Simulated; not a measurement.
Runs of the program on Ge2Mo. Symmetry: I4/mmm, No. 139, tetragonal system. Conventional cell: a = 3.320 Å, b = 3.320 Å, c = 8.186 Å, α = 90.00°, β = 90.00°, γ = 90.00°. Mo (site symmetry 4/mmm) has 10 Ge at 2.70 to 2.77 Å as nearest neighbours. Ge (site symmetry 4mm) has 5 Ge at 2.65 to 2.76 Å and 5 Mo at 2.70 to 2.77 Å as nearest neighbours. The cell comes from a database or a generator and needn't be the stable form of this composition.

| level | cell | cutoff (eV) | pressure (GPa) | largest force (eV/Å) |
| --- | --- | --- | --- | --- |
| PBEsol | as given | 239 | -2.3 | 0.06 |
| PBEsol | strain_z_fixed_volume = 0 | 239 | -2.3 | 0.06 |
| LDA | as given | 239 | -5.8 | (a) |
| r2SCAN | as given | 238 | -0.1 | - |

Alike in all rows: task band structure; potentials or basis all-electron LAPW, scalar-relativistic; no spin polarisation; k mesh 11 × 11 × 11; smearing fermi-dirac 0.05 eV; basis error allowed 0.002 eV/atom.

Problem. Fill in the values left out.

Solution. (a) 0.01.

Wall times with 3 atoms in the input: r2SCAN band structure, 29 s; LDA band structure, 30 s; PBEsol band structure (2 runs), 30 to 40 s each. They ran on 2 threads of Arm Neoverse V2. The times give a sense of scale, and aren't a controlled comparison. The hosts were shared with other jobs. The program was a development build.
